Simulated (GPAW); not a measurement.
# BeTe (F-43m) in GPAW: settings compared

One crystal, BeTe, is run at these levels: r2SCAN, TB-mBJ; tasks: equation of state, single point.

All numbers are computed with GPAW 26.7.0; they aren't measurements. Logs are shortened: lines on timing, memory, paths and dates and some standing lists are left out, and cuts for length are marked. The log counts tension as positive stress, the text compression.

### Step 1. The crystal as given

The structure is cubic, space group F-43m (No. 216). Conventional cell: a = 5.540 Å, b = 5.540 Å, c = 5.540 Å, α = 90.00°, β = 90.00°, γ = 90.00°. Te (site symmetry -43m) is surrounded by 4 Be at 2.40 Å. Around Be (site symmetry -43m) lie 4 Te at 2.40 Å.

### Step 2. Equation of state, r2SCAN

run.py reads:

```python
from ase import Atoms
from ase.eos import EquationOfState
from ase.io import Trajectory
from ase.units import GPa
from gpaw import GPAW, PW

atoms = Atoms(['Te', 'Be'],
              cell=[[0.0, 2.77, 2.77],
                    [2.77, 0.0, 2.77],
                    [2.77, 2.77, 0.0]],
              scaled_positions=[[0.75, 0.75, 0.75],
                                [0.0, 0.0, 0.0]],
              pbc=True)

traj = Trajectory('eos.traj', 'w')
volumes, energies = [], []
for x in [0.94, 0.96, 0.98, 1.0, 1.02, 1.04, 1.06]:
    a = atoms.copy()
    a.set_cell(atoms.cell * x**(1 / 3), scale_atoms=True)
    calc = GPAW(mode=PW(800),
                xc='MGGA_X_R2SCAN+MGGA_C_R2SCAN',
                kpts={'size': (8, 8, 8), 'gamma': True},
                occupations={'name': 'fermi-dirac', 'width': 0.05},
                nbands=11,
                convergence={'density': 1e-05, 'energy': 1e-05},
                maxiter=150,
                txt=f'eos-{x:.2f}.txt')
    a.calc = calc
    energies.append(a.get_potential_energy(force_consistent=True))
    volumes.append(a.get_volume())
    p = -a.get_stress()[:3].mean() / GPa
    calc.write(f'eos-{x:.2f}.gpw')
    traj.write(a)
    print(f'{x:.2f} {volumes[-1]:10.4f} A^3 {energies[-1]:14.6f} eV {p:9.3f} GPa', flush=True)

v0, e0, B = EquationOfState(volumes, energies, eos='birchmurnaghan').fit()
print(f'V0 = {v0:.4f} A^3, E0 = {e0:.6f} eV, B0 = {B / GPa:.2f} GPa')
```

Potentials or basis: GPAW PAW data sets (gpaw-data 1.2.1), pw.

Launch:

```sh
> OMP_NUM_THREADS=1 python run.py
```

Log:

```text
__  _  _
 | _ |_)|_||  |
 |__||  | ||/\| - 26.7.0

Input parameters:
  mode=PW(ecut=800.0),
  convergence={'density': 1e-05, 'energy': 1e-05},
  kpts=MonkhorstPack(size=(8, 8, 8), gamma=True),
  maxiter=150,
  nbands=11,
  occupations=Occupations(name='fermi-dirac', width=0.05),
  xc=XC(name='MGGA_X_R2SCAN+MGGA_C_R2SCAN')

Diagonalizing LCAO Hamiltonian
Converting LCAO to pw mode

                    Te

       Be

Atoms  # Å, Bohr magnetons
|   | symbol |        x |        y |        z |    initial magnetic moments |
|---|--------|----------|----------|----------|-----------------------------|
| 0 |     Te | 4.070180 | 4.070180 | 4.070180 | ( 0.0000,  0.0000,  0.0000) |
| 1 |     Be | 0.000000 | 0.000000 | 0.000000 | ( 0.0000,  0.0000,  0.0000) |

Unit cell  # Å
| periodic |        x |        y |        z |  lengths |    angles |
|----------|----------|----------|----------|----------|-----------|
|      yes | 0.000000 | 2.713454 | 2.713454 | 3.837403 | 60.000000 |
|      yes | 2.713454 | 0.000000 | 2.713454 | 3.837403 | 60.000000 |
|      yes | 2.713454 | 2.713454 | 0.000000 | 3.837403 | 60.000000 |

Number of symmetries: 24
Symmetry operations  # r_c * U_cc + t_c -> r_c
|    | kind |            matrix            |
|----|------|------------------------------|
|  0 |  E   |  1, 0, 0,  0, 1, 0,  0, 0, 1 |
|  1 |  σ   |  1, 0, 0,  0, 0, 1,  0, 1, 0 |
|  2 |  σ   |  1, 0,-1,  0, 1,-1,  0, 0,-1 |
|  3 |  C3  |  1, 0,-1,  0, 0,-1,  0, 1,-1 |
|  4 |  C3  |  1,-1, 0,  0,-1, 1,  0,-1, 0 |
|  5 |  σ   |  1,-1, 0,  0,-1, 0,  0,-1, 1 |
|  6 |  σ   |  0, 1, 0,  1, 0, 0,  0, 0, 1 |
|  7 |  C3  |  0, 1, 0,  0, 0, 1,  1, 0, 0 |
|  8 |  C2  |  0, 1,-1,  1, 0,-1,  0, 0,-1 |
|  9 |  S4  |  0, 1,-1,  0, 0,-1,  1, 0,-1 |
| 10 |  C3  |  0, 0, 1,  1, 0, 0,  0, 1, 0 |
| 11 |  σ   |  0, 0, 1,  0, 1, 0,  1, 0, 0 |
| 12 |  S4  |  0, 0,-1,  1, 0,-1,  0, 1,-1 |
| 13 |  C3  |  0, 0,-1,  0, 1,-1,  1, 0,-1 |
| 14 |  S4  |  0,-1, 1,  1,-1, 0,  0,-1, 0 |
| 15 |  C2  |  0,-1, 1,  0,-1, 0,  1,-1, 0 |
| 16 |  C3  |  0,-1, 0,  1,-1, 0,  0,-1, 1 |
| 17 |  S4  |  0,-1, 0,  0,-1, 1,  1,-1, 0 |
| 18 |  S4  | -1, 1, 0, -1, 0, 1, -1, 0, 0 |
| 19 |  C3  | -1, 1, 0, -1, 0, 0, -1, 0, 1 |
| 20 |  C3  | -1, 0, 1, -1, 1, 0, -1, 0, 0 |
| 21 |  S4  | -1, 0, 1, -1, 0, 0, -1, 1, 0 |
| 22 |  σ   | -1, 0, 0, -1, 1, 0, -1, 0, 1 |
| 23 |  C2  | -1, 0, 0, -1, 0, 1, -1, 1, 0 |

BZ-sampling:
  Number of BZ points: 512
  Number of IBZ points: 29

  Monkhorst-Pack size: [8, 8, 8]
  Monkhorst-Pack shift: [0.0625, 0.0625, 0.0625]

K-points  # in reciprocal-cell coordinates
|     |                                coordinates |     weight |
|-----|--------------------------------------------|------------|
|   0 | (  0.00000000,   0.00000000,   0.00000000) | 0.00195312 |
|   1 | (  0.12500000,   0.12500000,   0.00000000) | 0.01171875 |
|   2 | (  0.12500000,   0.12500000,   0.12500000) | 0.01562500 |
|   3 | (  0.25000000,   0.12500000,   0.12500000) | 0.02343750 |
|   4 | (  0.25000000,   0.25000000,   0.00000000) | 0.01171875 |
|   5 | (  0.25000000,   0.25000000,   0.12500000) | 0.04687500 |
|   6 | (  0.25000000,   0.25000000,   0.25000000) | 0.01562500 |
|   7 | (  0.37500000,   0.25000000,  -0.37500000) | 0.04687500 |
|   8 | (  0.37500000,   0.25000000,   0.12500000) | 0.04687500 |
|   9 | (  0.37500000,   0.25000000,   0.25000000) | 0.04687500 |
| ... |                                            |            |
|  28 | (  0.50000000,   0.50000000,   0.50000000) | 0.00781250 |

Plane wave coefficients: 2085
Cutoff: 800.0 eV

Spin-components: 1 (collinear spins)
Bands:           11
Projectors:      8
Spin-degeneracy: 2
Datatype:        complex128

Parallelization:
  kpt:    1
  domain: 1
  band:   1

Density:
  Valence electrons: 8.0
  Components: 1
  Grid points: [27 27 27]
  Charge: 0.0  # |e|

Potential:
  Grid points: [27 27 27]

species:
  Te:
    name:    Tellurium
    Z:       52.0
    valence: 6
    core:    46
    charge:  0.0  # [|e|]
    compensation charges:
      type: gauss
      rc: 0.36  # [Å]
      lmax: 2
    cutoffs:
      filter: 2.09  # [Å]
      core: 3.17  # [Å]
    projectors
    | kind |    occ | energy [eV] | rcut [Å] |
    |------|--------|-------------|----------|
    |   5s |  2.000 |     -15.089 |    1.180 |
    |   5p |  4.000 |      -5.955 |    1.196 |
    |    s |        |      12.123 |    1.180 |
    |    p |        |      21.256 |    1.196 |
    |    d |        |       0.000 |    1.238 |

    Using partial waves for Te as LCAO basis

  Be:
    name:    Beryllium
    Z:       4.0
    valence: 2
    core:    2
    charge:  0.0  # [|e|]
    compensation charges:
      type: gauss
      rc: 0.25  # [Å]
      lmax: 2
    cutoffs:
      filter: 1.42  # [Å]
      core: 1.77  # [Å]
    projectors
    | kind |    occ | energy [eV] | rcut [Å] |
    |------|--------|-------------|----------|
    |   2s |  2.000 |      -5.610 |    0.794 |
    |   2p |  0.000 |      -2.018 |    0.794 |
    |    s |        |      21.602 |    0.794 |

    Using partial waves for Be as LCAO basis

Reference energy: -185188.868407  # eV

eigensolver:
  PPCG
  Converge bands: occupied
  niter=2

density mixing:
  MSR1-Mixer
  Pratt-step length: 0.05
  Maximum mixing coefficient: 0.75
  Old densities: 10
  SVD Regularization: 0.005
  Good broyden scale: 1.0
  Trust region scale: 1.0
  Backstep threshold: 4.0
  History deletion threshold: 6.0
  Fourier metric: weight=20.0, sigma=0.015

occupation numbers:
  Fermi-Dirac:
    width: 0.0500  # eV

poisson solver:
  ecut: 6400.0  # eV

xc functional:
  name: MGGA_X_R2SCAN+MGGA_C_R2SCAN with 2 nearest neighbor stencil

convergence criteria:
[... 6 lines left out ...]
|iter     | |      energy | eigst |  dens |
|---------|-|-------------|-------|-------|
|iter:   1| |  -24.513753 | -0.07 |       |
|iter:   2| |  -23.472716 | -1.61 | -0.92 |
|iter:   3| |  -23.424188 | -1.91 | -0.93 |
|iter:   4| |  -23.425604 | -2.45 | -1.40 |
|iter:   5| |  -23.427312 | -3.93 | -1.88 |
|iter:   6| |  -23.427496 | -4.90 | -2.42 |
|iter:   7| |  -23.427515 | -6.04 | -3.19 |
|iter:   8| |  -23.427515c| -7.37 | -3.90 |
|iter:   9| |  -23.427515c| -7.55c| -4.81 |
|iter:  10| |  -23.427515c| -8.25c| -5.26c|

Converged in 10 steps
Energy contributions relative to reference atoms: (reference = -185188.868407)

Energy contributions:
  Kinetic:          18.863373
  Coulomb:         -15.734572
  Zero:             -0.086621
  External:          0.000000
  Xc:              -26.469695
  Entropy:          -0.000000
  Spinorbit:         0.000000
  ----------------------------
  Free energy:     -23.427515
  Extrapolated:    -23.427515

dipole moment: (-0.241940, -0.241940, -0.241940)  # |e|*Ang

Fermi level: 7.077
Eigenvalues  # (at kpt = [0.000, 0.000, 0.000])
| band index |      eig [eV] | occ [0-2] |
|------------|---------------|-----------|
|          0 |        -7.447 |     2.000 |
|          1 |         6.167 |     2.000 |
|          2 |         6.167 |     2.000 |
|          3 |         6.167 |     2.000 |
|          4 |        10.055 |     0.000 |
|          5 |        10.055 |     0.000 |
|          6 |        10.055 |     0.000 |
|          7 |        11.589 |     0.000 |
|          8 |        15.423 |     0.000 |
|          9 |        17.363 |     0.000 |
|         10 |        17.394 |     0.000 |

Gap: 2.039 eV
Transition (v -> c):
  (s=0, k=0, n=3, [0.00, 0.00, 0.00]) -> (s=0, k=24, n=4, [0.50, 0.50, 0.00])
Direct/indirect transitions are different
Direct gap: 3.888 eV
Transition at: (s=0, k=0, n=3, [0.00, 0.00, 0.00])

Stress tensor  # eV/Ang^3
|         x |         y |         z |
|-----------|-----------|-----------|
| -0.060318 | -0.000000 |  0.000000 |
| -0.000000 | -0.060318 | -0.000000 |
|  0.000000 | -0.000000 | -0.060318 |

# Writing to eos-0.94.gpw (mode='')
```

Wall time 4.6 min (1 thread of Arm Neoverse V2, shared host); peak memory 0.52 GiB.

What came out:

| Quantity | Value |
| --- | --- |
| Equilibrium volume | 22.65 Å³/atom (rough: see the caveat) |
| Bulk modulus | 60 GPa (rough) |

Energy against volume, from the lowest point:
```tsv
volume (Å³/atom)	energy (meV/atom)
19.979	72.69
20.404	49.66
20.829	31.55
21.254	17.91
21.679	8.35
22.104	2.49
22.529	0.00
```

Caveat: the minimum lies near or beyond the end of the volumes run; the PAW data sets were made with another functional, which shifts forces and pressure a little. Spin-orbit coupling is left out, which matters for the levels of Te.

### Step 3. Single point, TB-mBJ

run.py reads:

```python
from ase import Atoms
from ase.dft.bandgap import bandgap
from ase.io import write
from gpaw import GPAW, PW

atoms = Atoms(['Te', 'Be'],
              cell=[[0.0, 2.77, 2.77],
                    [2.77, 0.0, 2.77],
                    [2.77, 2.77, 0.0]],
              scaled_positions=[[0.75, 0.75, 0.75],
                                [0.0, 0.0, 0.0]],
              pbc=True)

calc = GPAW(mode=PW(800),
            xc='TB09',
            kpts={'size': (8, 8, 8), 'gamma': True},
            occupations={'name': 'fermi-dirac', 'width': 0.05},
            nbands=11,
            convergence={'density': 1e-05, 'energy': 1e-05},
            eigensolver='cg',
            maxiter=150,
            txt='gpaw.txt')
atoms.calc = calc
energy = atoms.get_potential_energy()
calc.write('gs.gpw')
write('result.traj', atoms)
print('Fermi level:', round(calc.get_fermi_level(), 4), 'eV')
print(f'Gap: {bandgap(calc)[0]:.4f} eV, direct: {bandgap(calc, direct=True)[0]:.4f} eV')
```

Potentials or basis: GPAW PAW data sets for LDA (gpaw-data 1.2.1), pw.

Launch:

```sh
> OMP_NUM_THREADS=1 python run.py
```

gpaw.txt:

```text
___ ___ ___ _ _ _
 |   |   |_  | | | |
 | | | | | . | | | |
 |__ |  _|___|_____|  26.7.0
 |___|_|

Input parameters:
  convergence: {density: 1e-05,
                energy: 1e-05}
  eigensolver: cg
  kpts: {gamma: True,
         size: (8, 8, 8)}
  maxiter: 150
  mode: {ecut: 800.0,
         name: pw}
  nbands: 11
  occupations: {name: fermi-dirac,
                width: 0.05}
  xc: TB09

System changes: positions, numbers, cell, pbc, initial_charges, initial_magmoms

Initialize ...

species:
  Te:
    name:    Tellurium
    Z:       52.0
    valence: 6
    core:    46
    charge:  0.0  # [|e|]
    compensation charges:
      type: gauss
      rc: 0.36  # [Å]
      lmax: 2
    cutoffs:
      filter: 2.09  # [Å]
      core: 3.17  # [Å]
    projectors
    | kind |    occ | energy [eV] | rcut [Å] |
    |------|--------|-------------|----------|
    |   5s |  2.000 |     -15.337 |    1.180 |
    |   5p |  4.000 |      -6.113 |    1.196 |
    |    s |        |      11.875 |    1.180 |
    |    p |        |      21.098 |    1.196 |
    |    d |        |       0.000 |    1.238 |

    Using partial waves for Te as LCAO basis

  Be:
    name:    Beryllium
    Z:       4.0
    valence: 2
    core:    2
    charge:  0.0  # [|e|]
    compensation charges:
      type: gauss
      rc: 0.25  # [Å]
      lmax: 2
    cutoffs:
      filter: 1.42  # [Å]
[... 93 lines left out ...]
Number of atomic orbitals: 8
Number of bands in calculation: 11
Number of valence electrons: 8
Bands to converge: occupied

... initialized

Initializing position-dependent things.

Density initialized from atomic densities
Creating initial wave functions:
  8 bands from LCAO basis set
  3 bands from random numbers

                    Te

       Be

Atomic positions and initial magnetic moments

Positions:
   0 Te     4.155000    4.155000    4.155000    ( 0.0000,  0.0000,  0.0000)
   1 Be     0.000000    0.000000    0.000000    ( 0.0000,  0.0000,  0.0000)

Unit cell:
           periodic     x           y           z      points  spacing
  1. axis:    yes    0.000000    2.770000    2.770000    27     0.1185
  2. axis:    yes    2.770000    0.000000    2.770000    27     0.1185
  3. axis:    yes    2.770000    2.770000    0.000000    27     0.1185

  Lengths:   3.917372   3.917372   3.917372
  Angles:   60.000000  60.000000  60.000000

Effective grid spacing dv^(1/3) = 0.1293

iter:   1  4688.547858
iter:   2  4687.801789   +0.88  -0.94
iter:   3  4688.481701   +0.13  -0.89
iter:   4  4689.267036   -0.89  -0.96
iter:   5  4690.266144   -1.30  -1.07
iter:   6  4691.609365   -1.15  -1.23
iter:   7  4692.902897   -1.05  -1.47
iter:   8  4692.404009   -1.44  -1.34
iter:   9  4692.051463   -2.00  -1.58
iter:  10  4691.424144   -2.13  -1.64
iter:  11  4691.469050   -2.58  -1.91
iter:  12  4691.055662   -2.49  -1.90
iter:  13  4691.128591   -2.76  -2.36
iter:  14  4691.038618   -3.25  -2.37
iter:  15  4691.018819   -3.54  -2.93
iter:  16  4691.018383   -4.14  -3.12
iter:  17  4691.005851   -4.78  -3.22
iter:  18  4691.012573   -5.20  -3.42
iter:  19  4691.007849   -5.63  -3.41
iter:  20  4691.006270   -6.00  -3.72
iter:  21  4691.004955   -6.25  -3.74
iter:  22  4691.005101   -6.43  -4.08
iter:  23  4691.004613   -6.74  -4.13
iter:  24  4691.004656   -7.67c -4.82
iter:  25  4691.004676c  -8.26c -4.86
iter:  26  4691.004586   -8.47c -5.37c
iter:  27  4691.004557   -8.61c -5.88c
iter:  28  4691.004528c  -8.87c -6.16c

Converged after 28 iterations.

Dipole moment: (5.195749, 5.195749, 5.195749) |e|*Ang

Energy contributions relative to reference atoms: (reference = -185030.684589)

Kinetic:         +4.502392
Potential:       -1.901089
External:        +0.000000
XC:            +4688.930491
Entropy (-ST):   -0.000000
Local:           -0.527266
SIC:             +0.000000
--------------------------
Free energy:   +4691.004528
Extrapolated:  +4691.004528

Showing only first 2 kpts
 Kpt  Band  Eigenvalues  Occupancy
  0     2      5.30666    2.00000
  0     3      5.30666    2.00000
  0     4      9.43114    0.00000
  0     5      9.43114    0.00000

  1     2      4.65180    2.00000
  1     3      4.65180    2.00000
  1     4      9.04421    0.00000
  1     5     10.42637    0.00000

Fermi level: 6.38054

Gap: 2.516 eV
Transition (v -> c):
  (s=0, k=0, n=3, [0.00, 0.00, 0.00]) -> (s=0, k=24, n=4, [0.50, 0.50, 0.00])
Direct/indirect transitions are different
Direct gap: 4.124 eV
Transition at: (s=0, k=0, n=3, [0.00, 0.00, 0.00])
Writing to gs.gpw (mode='')
```

stdout:

```text
Fermi level: 6.3805 eV
Gap: 2.5165 eV, direct: 4.1245 eV
```

Run time: 33 s. Hardware: 1 thread of Arm Neoverse V2, shared host; peak memory 0.22 GiB.

Results:

| Item | Value |
| --- | --- |
| Band gap on the k mesh | 2.52 eV, indirect (least direct gap 4.12 eV) |

Caveat: a model potential gives levels but no total energy; the PAW data sets were made with another functional, which shifts forces and pressure a little; spin-orbit coupling is left out, which moves the levels of the heavy elements.
